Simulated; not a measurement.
HgS: the effect of functional

Crystal: HgS.

```
CELL_PARAMETERS angstrom
0.00000 2.79076 2.79076
2.79076 0.00000 2.79076
2.79076 2.79076 0.00000
ATOMIC_POSITIONS crystal
Hg 0.00000 0.00000 0.00000
S 0.50000 0.50000 0.50000
```

Measurements of this composition are mostly on another form, of space group No. 152.

Alike in all runs:

| Property | Result |
| --- | --- |
| Program | unnamed code |
| Task | single point |
| Potentials or basis | all-electron PAW datasets made for the crystal |
| k mesh | 6 × 6 × 6 |
| Occupations | fermi-dirac, width 0.05 eV |
| Spin | no spin polarisation |

Q: One run gave: pressure -4.6 GPa. Which functional did it use?
A. PBE0
B. PBEsol
C. HSE06

A: B.

```tsv
functional	cutoff	pressure (GPa)
PBEsol	260 eV (chosen from the basis error)	-4.6
HSE06	290 eV (chosen from the basis error)	-2.6
PBE0	290 eV (chosen from the basis error)	-2.7
```

Caveats: the k mesh is thin for a metal, which can move the energy by tens of meV per atom.

The runs don't all hold the same shells in valence.

Wall time of the runs with 2 atoms in the input: PBEsol single point, 2.7 s; HSE06 single point, 96 s; PBE0 single point, 97 s. They ran on 2 threads of Arm Neoverse V2. Each time covers all that its run computed. The hosts were shared with other jobs. The program was a development build.
